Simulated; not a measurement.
LuPd: what relativity and spin–orbit coupling change

```
Lu Pd
1.0
     3.41500    0.00000    0.00000
     0.00000    3.41500    0.00000
     0.00000    0.00000    3.41500
Lu Pd
1 1
Direct
  0.00000 0.00000 0.00000
  0.50000 0.50000 0.50000
```

Atoms are numbered in the order listed.

The cell is COD entry 1538201, as deposited and not checked against the literature; nothing was relaxed.

Spin polarisation is left out, and whether a magnetic state lies lower isn't shown here.

One fixed cell is solved with PBE by all-electron LAPW under different relativistic treatments. Pressure is positive in compression.

Numerical set-up: a Γ-centred 10×10×10 k mesh, Fermi–Dirac smearing of 0.05 eV, basis error target 0.5 meV/atom, no spin polarisation.

| setting | P (GPa) |
| --- | --- |
| scalar-relativistic | 3.08 |
| non-relativistic | ? |
| with spin–orbit coupling | ? |
| scalar-relativistic, inner shells corrected to Dirac | 3.10 |

(1) Give the missing entry: row "with spin–orbit coupling", column "P (GPa)".

(2) Fill in "P (GPa)" for the row "non-relativistic".

Results:

(1) 2.76.

(2) 10.76.

Run times: 4 timed runs behind this (inputs of 2 atoms) took 30 s to 7.2 min of wall time each, on one thread (processor not recorded). Launch command of the longest: `dft run input.yaml --threads 1 --pin off --max-ram 2048MiB --backend cpu --events-out ev --progress --plain --runs-dir out`. The program was a development build.
